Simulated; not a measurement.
## CaF2 (Fluorite): the effect of functional

Crystal: CaF2 (Fluorite).

```
CELL_PARAMETERS angstrom
0.00000 2.69409 2.69409
2.69409 0.00000 2.69409
2.69409 2.69409 0.00000
ATOMIC_POSITIONS crystal
Ca 0.00000 0.00000 0.00000
F 0.75000 0.75000 0.75000
F 0.25000 0.25000 0.25000
```

The cell isn't the ideal one: volume scaled by 0.96.

Alike in all runs:

```yaml
Program: an electronic-structure code
Task: single point
Potentials_or_basis: all-electron LAPW, scalar-relativistic
Cutoff: 246 eV (chosen from the basis error)
Basis_error_allowed: 0.002 eV/atom
k_mesh: 8 × 8 × 8
Occupations: fermi-dirac, width 0.05 eV
Spin: no spin polarisation
```

```tsv
functional	gap on the mesh (eV)	pressure (GPa)
LDA	?	?
PBEsol	7.34	1.6
r2SCAN	8.20	2.7
```

Q: What does the run with functional LDA give?

A: gap on the mesh 7.15 eV; pressure -3.2 GPa.

A k mesh can miss the band edges.

Time and hardware: 3 timed runs behind this (inputs of 3 atoms) needed 3.3 to 5.8 s of wall time each, on 2 threads of AMD EPYC 7R43 (Zen 3). The hosts were shared with other jobs. The program was a development build.
